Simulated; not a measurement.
# TiH2 (I4/mmm): convergence with k mesh

Aim: find how far k mesh must go before the results for TiH2 settle, at PBE. This setting moves, with any that are tied to it; all else stays.

All numbers are computed with an electronic-structure code; they aren't measurements. Logs are shortened: lines on timing, memory, paths and dates and some standing lists are left out, and cuts for length are marked.

**1. The crystal as given**

It takes space group I4/mmm (No. 139, tetragonal). The conventional cell has a = 3.193 Å, b = 3.193 Å, c = 4.267 Å, α = 90.00°, β = 90.00°, γ = 90.00°. Ti (site symmetry 4/mmm) is surrounded by 8 H at 1.92 Å. H (site symmetry -4m2) is surrounded by 4 Ti at 1.92 Å and 2 H at 2.13 Å.

**2. With k mesh 4 × 4 × 4**

The input, input.yaml:

```yaml
crystal:
  lattice:
    - [-1.5965, 1.5965, 2.1335]
    - [1.5965, -1.5965, 2.1335]
    - [1.5965, 1.5965, -2.1335]
  atoms:
    - { symbol: Ti, position: [0.0, 0.0, 0.0] }
    - { symbol: H, position: [0.25, 0.75, 0.5] }
    - { symbol: H, position: [0.75, 0.25, 0.5] }
hamiltonian:
  xc: pbe
  pseudopotentials: { kind: nc, source: spms }
kpoints:
  mp_grid: { grid: [4, 4, 4] }
scf:
  occupations: { method: gaussian, width: 0.05 }
output:
  forces: true
  stress: true
  eigenvalues: true
```

Potentials or basis: SPMS NC.

Started as:

```bash
$ dft run input.yaml --threads 2 --pin off --max-ram 5632MiB --backend cpu --events-out ev --progress --plain --runs-dir out
```

Output:

```text
Warning: RAYON_NUM_THREADS=2 ignored (pool sized by the plan → 2); use --threads N
Engine: dft, x86_64-unknown-linux-gnu
Pseudopotentials: kind: nc
Pseudopotential: Ti, nc, valence charge 12, recommended cutoff 707.4960423956879 eV (normal), Ti.nc.paw
Pseudopotential: H, nc, valence charge 1, recommended cutoff 816.3415873796399 eV (normal), H.nc.paw
Functional definition: PBE
  parameter kappa = 0.804
  parameter beta = 0.06672455060314922
  exchange = pbe_x(kappa = kappa, mu = beta*pi^2/3)
  correlation = pbe_c(beta = beta)
Crystal: 3 atoms, lattice volume = 21.752 Å³
Basis set: ecut = 816.3415873796399 eV, 1169 PW (Γ), exchange–correlation on 60×60×60 points (8 copies of the dense FFT grid, shifted against one another)
Bands: 11, of which v1, the nominal top of the filled ones, is band 7 counted from 1 (6 counted from 0)
Symmetry: 16 space group operations
Space group: I4/mmm (ITA 139), of the structure as read, at distance tolerance 2.8e-5 Å
k-points: 13 of 64
Non-local potential: Ti, projectors of the file, l = 0: 2, l = 1: 2, l = 2: 2
Non-local potential: H, projectors of the file, l = 0: 2, l = 1: 1
Initial density: superposition of atomic densities (chi_scale 0.1, normalization cell, long waves kept (reshape's long-wave potential 0.00 eV rms))
Initial wavefunctions: pseudopotential atomic-orbital guess
Functional: x = pbe(κ = 0.804, μ = 0.2195149727645171), c = pbe(β = 0.06672455060314922)
SCF iter   1: F=—  HF=-1630.173500 eV  |F-HF|=—  |Δ(HF+E_count)|=         —  Δρ=1.05e-1  dr2=2.19e0  ethr=3.10e-3  ⟨swp⟩=5.3  Hψ=755  notcnv=0
preconditioner: auto → none  [insulator: Δε(μ)=0.205 eV  Ē_g=7.960 eV  σ=0.050 eV  W_gap=1.00  n_scr=8 (ndim 8)  ℏωp=19.5 eV  f_vac=0.000  D(μ)=0.06/eV (n_scr^D=0)  ε∞_Penn≈7.0]
SCF iter   2: F=—  HF=-1629.496847 eV  |F-HF|=—  |Δ(HF+E_count)|=   6.77e-1  Δρ=3.34e-2  dr2=1.76e-1  ethr=3.10e-3  ⟨swp⟩=3.0  Hψ=425  notcnv=0
SCF iter   3: F=—  HF=-1629.441410 eV  |F-HF|=—  |Δ(HF+E_count)|=   5.54e-2  Δρ=1.19e-2  dr2=1.62e-2  ethr=1.26e-3  ⟨swp⟩=3.1  Hψ=376  notcnv=0
SCF iter   4: F=—  HF=-1629.437037 eV  |F-HF|=—  |Δ(HF+E_count)|=   4.37e-3  Δρ=2.49e-3  dr2=4.98e-4  ethr=1.15e-4  ⟨swp⟩=2.0  Hψ=197  notcnv=0
SCF iter   5: F=—  HF=-1629.436968 eV  |F-HF|=—  |Δ(HF+E_count)|=   6.89e-5  Δρ=1.76e-4  dr2=1.71e-6  ethr=3.56e-6  ⟨swp⟩=2.0  Hψ=165  notcnv=0
SCF iter   6: F=—  HF=-1629.436970 eV  |F-HF|=—  |Δ(HF+E_count)|=   2.13e-6  Δρ=2.82e-5  dr2=3.63e-8  ethr=7.14e-10  ⟨swp⟩=7.1  Hψ=786  notcnv=0
SCF iter   7: F=-1629.436970 eV  HF=-1629.436970 eV  |F-HF|=8.28e-11  |Δ(HF+E_count)|=   1.08e-8  Δρ=3.98e-6  dr2=7.60e-10  ethr=2.59e-10  ⟨swp⟩=2.4  Hψ=517  notcnv=0
SCF 1 converged in 7 iterations: F = -1629.436970 eV  dr2 = 7.60e-10
SCF converged after 7 iterations
Free energy (F): -1629.436970 eV
Harris-Foulkes:  -1629.436970 eV  (|F-HF|=8.28e-11)
Internal energy: -1629.435549 eV  (E = F + TS)
E sigma→0 (E₀):  -1629.436260 eV
Entropy (-TS):   -0.001420 eV (-0.473 meV/atom)
Fermi energy:    12.155957 eV
--- Per-component energies (eV) ---
  E_band       = -172.663790
  E_kinetic    = 630.465776
  E_local      = -1037.719779  (includes V_loc(G=0)·N_el)
  E_nonlocal   = -152.836942
  E_hartree    = 337.575960
  E_xc         = -253.036467
  E_vxc        = -287.724624  (∫ρ·V_xc dr)
  E_ewald      = -1153.884098
  E_smearing   = -0.001420  (= −TS)
  E_closure    = 0.000000  (closes the sum)
  Σ components = -1629.436970   (vs F -1629.436970, Δ=0.00e0)
--- Forces (eV/Å), atoms counted from 1 ---
  atom   1  Ti     0.00000000    -0.00000000    -0.00000000
  atom   2  H      0.00000000     0.00000000     0.00000000
  atom   3  H     -0.00000000     0.00000000     0.00000000
  max |Σ_I F_I| component: 2.17e-19 eV/Å
--- Stress (GPa, compression-positive) ---
        0.844846       0.000000       0.000000
        0.000000       0.844846      -0.000000
        0.000000      -0.000000      -5.073117
  P = ⅓ Tr σ = -1.1278 GPa (-11.278 kbar)
--- Band table (eV; the first three rows and the last of 13) ---
  k-point 0: bands = ["-45.1801", "-21.2404", "-21.2387", "-21.2387", "1.5584", "11.7584", "11.7584", "12.0526", "12.5949", "13.3887", "13.7808"]
  k-point 1: bands = ["-45.1446", "-21.4353", "-21.3096", "-21.2883", "3.4058", "7.8682", "11.8175", "12.8312", "12.8864", "14.0609", "17.4988"]
  k-point 2: bands = ["-45.1090", "-21.6202", "-21.3782", "-21.3377", "6.3327", "6.5882", "9.0917", "14.3536", "14.4673", "14.6428", "18.9090"]
  k-point 12: bands = ["-45.0981", "-21.6180", "-21.3904", "-21.3904", "5.8312", "7.3541", "9.1681", "14.4765", "14.5176", "14.5176", "19.1949"]
```

Wall time 0.33 s (2 threads of AMD EPYC 9R14 (Zen 4), shared host); peak memory 0.29 GiB.

What came out:

| Property | Result |
| --- | --- |
| Free energy | -1629.4370 eV |
| Pressure | -1.1 GPa |
| Band gap on the k mesh | none (metal or under the smearing width) |

**3. With k mesh 6 × 6 × 6**

Changes to input.yaml since step 2:

```diff
@@ -13,3 +13,3 @@
 kpoints:
-  mp_grid: { grid: [4, 4, 4] }
+  mp_grid: { grid: [6, 6, 6] }
 scf:
```

Potentials or basis: SPMS NC.

Started as:

```bash
$ dft run input.yaml --threads 2 --pin off --max-ram 5632MiB --backend cpu --events-out ev --progress --plain --runs-dir out
```

Run time: 0.42 s. Hardware: 2 threads of AMD EPYC 9R14 (Zen 4), shared host; peak memory 0.31 GiB.

Results:

- Free energy: -1629.4388 eV
- Pressure: -1.1 GPa
- Band gap on the k mesh: none (metal or under the smearing width)

**4. With k mesh 7 × 7 × 7**

Changes to input.yaml since step 3:

```diff
@@ -13,3 +13,3 @@
 kpoints:
-  mp_grid: { grid: [6, 6, 6] }
+  mp_grid: { grid: [7, 7, 7] }
 scf:
```

Started as:

```bash
$ dft run input.yaml --threads 2 --pin off --max-ram 5632MiB --backend cpu --events-out ev --progress --plain --runs-dir out
```

Wall time 0.52 s (2 threads of AMD EPYC 9R14 (Zen 4), shared host); peak memory 0.31 GiB.

What came out:

```
Free energy            : -1629.4384 eV
Pressure               : -1.0 GPa
Band gap on the k mesh : none (metal or under the smearing width)
```

**5. With k mesh 8 × 8 × 8**

Changes to input.yaml since step 4:

```diff
@@ -13,3 +13,3 @@
 kpoints:
-  mp_grid: { grid: [7, 7, 7] }
+  mp_grid: { grid: [8, 8, 8] }
 scf:
```

Started as:

```bash
$ dft run input.yaml --threads 2 --pin off --max-ram 5632MiB --backend cpu --events-out ev --progress --plain --runs-dir out
```

It took 0.68 s on 2 threads of AMD EPYC 9R14 (Zen 4), shared host; peak memory 0.33 GiB.

What came out:

| Item | Value |
| --- | --- |
| Free energy | -1629.4396 eV |
| Pressure | -1.1 GPa |
| Band gap on the k mesh | none (metal or under the smearing width) |

**6. With k mesh 10 × 10 × 10**

Changes to input.yaml since step 5:

```diff
@@ -13,3 +13,3 @@
 kpoints:
-  mp_grid: { grid: [8, 8, 8] }
+  mp_grid: { grid: [10, 10, 10] }
 scf:
```

Potentials or basis: SPMS NC.

Started as:

```bash
$ dft run input.yaml --threads 2 --pin off --max-ram 5632MiB --backend cpu --events-out ev --progress --plain --runs-dir out
```

It took 1 s on 2 threads of AMD EPYC 9R14 (Zen 4), shared host; peak memory 0.33 GiB.

The run converged. Its results:

| Property | Result |
| --- | --- |
| Free energy | -1629.4414 eV |
| Pressure | -1.1 GPa |
| Band gap on the k mesh | none (metal or under the smearing width) |

**7. With k mesh 13 × 13 × 13**

Changes to input.yaml since step 6:

```diff
@@ -13,3 +13,3 @@
 kpoints:
-  mp_grid: { grid: [10, 10, 10] }
+  mp_grid: { grid: [13, 13, 13] }
 scf:
```

Started as:

```bash
$ dft run input.yaml --threads 2 --pin off --max-ram 5632MiB --backend cpu --events-out ev --progress --plain --runs-dir out
```

Wall time 1.9 s (2 threads of AMD EPYC 9R14 (Zen 4), shared host); peak memory 0.38 GiB.

It converged, with:

* Free energy: -1629.4414 eV
* Pressure: -1.1 GPa
* Band gap on the k mesh: none (metal or under the smearing width)

**8. With k mesh 16 × 16 × 16**

Changes to input.yaml since step 7:

```diff
@@ -13,3 +13,3 @@
 kpoints:
-  mp_grid: { grid: [13, 13, 13] }
+  mp_grid: { grid: [16, 16, 16] }
 scf:
```

Started as:

```bash
$ dft run input.yaml --threads 2 --pin off --max-ram 5632MiB --backend cpu --events-out ev --progress --plain --runs-dir out
```

Run time: 2.9 s. Hardware: 2 threads of AMD EPYC 9R14 (Zen 4), shared host; peak memory 0.43 GiB.

It converged, with:

| Property | Result |
| --- | --- |
| Free energy | -1629.4410 eV |
| Pressure | -1.0 GPa |
| Band gap on the k mesh | none (metal or under the smearing width) |

**9. With k mesh 19 × 19 × 19**

Changes to input.yaml since step 8:

```diff
@@ -13,3 +13,3 @@
 kpoints:
-  mp_grid: { grid: [16, 16, 16] }
+  mp_grid: { grid: [19, 19, 19] }
 scf:
```

Potentials or basis: SPMS NC.

Started as:

```bash
$ dft run input.yaml --threads 2 --pin off --max-ram 5632MiB --backend cpu --events-out ev --progress --plain --runs-dir out
```

It took 4.7 s on 2 threads of AMD EPYC 9R14 (Zen 4), shared host; peak memory 0.52 GiB.

Results (log left out):

| Item | Value |
| --- | --- |
| Free energy | -1629.4412 eV |
| Pressure | -1.0 GPa |
| Band gap on the k mesh | none (metal or under the smearing width) |

**10. The series at a glance**

| k mesh | energy less the tightest run, at zero smearing (meV/atom) | pressure (GPa) | SCF cycles | CPU time (s) | peak memory (GiB) |
| --- | --- | --- | --- | --- | --- |
| 4 × 4 × 4 | 1.37 | -1.13 | 7 | 0.47 | 0.29 |
| 6 × 6 × 6 | 0.84 | -1.10 | 7 | 0.68 | 0.31 |
| 7 × 7 × 7 | 1.01 | -1.04 | 7 | 0.86 | 0.31 |
| 8 × 8 × 8 | 0.59 | -1.06 | 7 | 1.2 | 0.33 |
| 10 × 10 × 10 | 0.00 | -1.05 | 7 | 1.8 | 0.33 |
| 13 × 13 × 13 | -0.15 | -1.05 | 7 | 3.5 | 0.38 |
| 16 × 16 × 16 | 0.08 | -1.05 | 7 | 5.3 | 0.43 |
| 19 × 19 × 19 | 0.00 | -1.05 | 7 | 8.9 | 0.52 |

Against the tightest run, the energy stays within 1 meV/atom from 8 × 8 × 8 on; the pressure stays within 0.1 GPa from 4 × 4 × 4 on. Meshes of other sizes hit other points, so gaps and Fermi surfaces needn't settle smoothly. The tightest run that finished is the yardstick and may itself not be fully converged.
